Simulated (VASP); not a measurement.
## TiNb under changes of volume

One of the cells (18.026 Å³/atom); the others are scaled copies at fixed shape and fractional positions:

```xyz
2
Lattice="1.6519 -2.3334 0.0000 1.6519 2.3334 0.0000 0.0000 0.0000 4.6767" Properties=species:S:1:pos:R:3 pbc="T T T"
Nb    0.0000    0.0000    0.0000
Ti    1.6519    0.0000    2.3384
```

The cell comes from a database or a generator and needn't be the stable form of this composition.

* Program: VASP 6.6.1
* Functional: PBE
* Potentials or basis: VASP PAW PBE potentials, release 64 (Nb_sv, Ti_sv)
* Cutoff: 520 eV
* k mesh: 10 × 10 × 6
* Occupations: fermi-dirac, width 0.05 eV
* Spin: no spin polarisation

```csv
volume (Å³/atom),energy over the lowest point (meV/atom),pressure (GPa)
16.612,22.09,8.3
16.966,7.55,5.0
17.319,0.00,1.9
18.026,3.64,-3.4
18.380,?,?
18.733,28.83,-7.9
```

Q: What does the run at 18.380 Å³/atom give?

A: Energy over the lowest point 13.78 meV/atom; pressure -5.7 GPa.

Worked out: A Birch-Murnaghan fit of order 3 (a polynomial in V^(-2/3)) to the other rows has its minimum at 17.56 Å³/atom with B0 = V·E''(V) = 136 GPa and B' = 3.4 at fixed shape and positions, which overstates the stiffness. It gives 13.78 meV/atom at 18.380 Å³/atom, against the run's 13.78, and -dE/dV = -5.7 GPa, against -5.7.

Energies are extrapolated to zero smearing.

Time and hardware: 6 timed runs behind this (PBE equation of state; inputs of 2 atoms) took 52 to 54 s of wall time each (median 53 s), on one MPI rank of AMD EPYC 9R45 (Zen 5). Launch command: `mpirun -np 1 vasp_std > vasp.out`. The hosts were shared, so the times are rough.
